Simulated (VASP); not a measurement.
The system is EuS.

```
Eu S
1.0
     0.00000    2.97850    2.97850
     2.97850    0.00000    2.97850
     2.97850    2.97850    0.00000
Eu S
1 1
Direct
  0.00000 0.00000 0.00000
  0.50000 0.50000 0.50000
```

| Quantity | Value |
| --- | --- |
| Program | VASP 6.6.1 |
| Task | relaxation of cell and atoms |
| Functional | RPBE |
| Dispersion | D4 |
| Potentials or basis | VASP PAW PBE potentials, release 64 (Eu, S) |
| Cutoff | 600 eV |
| k mesh | 8 × 8 × 8 |
| Occupations | fermi-dirac, width 0.05 eV |
| Spin | collinear spin, ferromagnetic start |
| Starting moments | [7.0, 0.0] μB |

At the start: pressure -3.5 GPa; volume 26.42 Å³/atom.

**Question.** Where does the relaxation end?

**Answer.** Over 14 steps the energy falls by 25.9 meV/atom and the volume is 24.32 Å³/atom (-8.0 %); space group Fm-3m (No. 225, to 0.05 Å); moment 6.97 μB per cell.

Step by step:
```csv
step,energy change (eV),largest force (eV/Å),pressure (GPa),volume (Å³)
1,0.0000,0.0000,-3.50,52.85
2,165.8839,0.0000,48.94,48.56
3,43.1238,0.0000,56.90,52.53
4,7.7516,0.0000,-5.34,52.83
5,4.7088,0.0000,-6.71,52.68
6,4.6778,0.0000,-6.92,52.60
7,4.6694,0.0000,-5.76,52.57
8,4.6687,0.0000,-5.74,52.55
9,4.6683,0.0000,-5.74,52.54
10,-0.0117,0.0000,-1.83,50.39
11,-0.0418,0.0000,-1.74,50.38
12,-0.0436,0.0000,-1.49,50.21
13,-0.0480,0.0000,-0.97,49.68
14,-0.0518,0.0000,-0.02,48.64
```

Final structure:
```
Eu S
1.0
     0.00000    2.89728    2.89728
     2.89728    0.00000    2.89728
     2.89728    2.89728    0.00000
Eu S
1 1
Direct
  0.00000 0.00000 0.00000
  0.50000 0.50000 0.50000
```

Caveat: the PAW data sets were made with another functional, which shifts forces and pressure a little; a cell with one magnetic atom can't hold antiferromagnetic order, which such compounds often take; without U or exact exchange the f levels are misplaced, which can close gaps and shift moments and volumes; pairwise dispersion overbinds metals, which lowers pressure and volume.

Time and hardware: the RPBE+D4 cell relaxation behind this (2 atoms in its input) took 66 min on one MPI rank of Intel Xeon Platinum 8488C (Sapphire Rapids). Command: `mpirun -np 1 vasp_std > vasp.out`. The host was shared, so the time is rough.
